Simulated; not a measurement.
Crystal: NaTiO2.

```
CELL_PARAMETERS angstrom
1.50659 0.86983 5.39905
-1.50659 0.86983 5.39905
0.00000 -1.73966 5.39905
ATOMIC_POSITIONS crystal
Ti 0.50000 0.50000 0.50000
Na 0.00000 0.00000 0.00000
O 0.23620 0.23620 0.23620
O 0.76380 0.76380 0.76380
```

The cell comes from a database or a generator and needn't be the stable form of this composition.

Base run:

| Property | Result |
| --- | --- |
| Program | unnamed code |
| Functional | PBEsol |
| Potentials or basis | all-electron LAPW, scalar-relativistic |
| Cutoff | 339 eV |
| Density cutoff | 1357 eV |
| Basis error allowed | 0.002 eV/atom |
| k mesh | 10 × 10 × 10 |
| Occupations | fermi-dirac, width 0.05 eV |
| Spin | no spin polarisation |

Its results: band gap on the k mesh none (metal or under the smearing width); pressure -3.9 GPa; largest force 0.034 eV/Å.

After a change of settings the same cell gave: band gap on the k mesh none (metal or under the smearing width); pressure 3.4 GPa; largest force 0.118 eV/Å. Which change was it?
A. hubbard terms from none to Ti d U = 2 eV
B. hubbard terms from none to Ti d U = 8 eV
C. potentials or basis from all-electron LAPW, scalar-relativistic to all-electron PAW datasets made for the crystal
D. k mesh from 10 × 10 × 10 to 6 × 6 × 6; occupations from fermi-dirac, width 0.05 eV to fermi-dirac, width 0.03 eV

B.

Caveats: an odd number of electrons without spin polarisation forces a metal; a magnetic or distorted state may lie lower; semilocal functionals often make such compounds metallic where correlation or magnetic order opens a gap, which also shifts bond lengths (some runs); U is the effective U less J, on atomic orbitals that reach past the spheres (some runs); U without spin polarisation on a metal has little footing (some runs).

Not every run made on this cell is shown here.

Timing: 9 timed runs behind this (inputs of 4 atoms) took 7.3 to 41 s of wall time each (median 31 s), on 2 threads of Arm Neoverse V1 or Arm Neoverse V2. Launch command: `dft run input.yaml --threads 2 --pin off --max-ram 8192MiB --backend cpu --events-out ev --progress --plain --runs-dir out`. The hosts were shared with other jobs. The program was a development build.
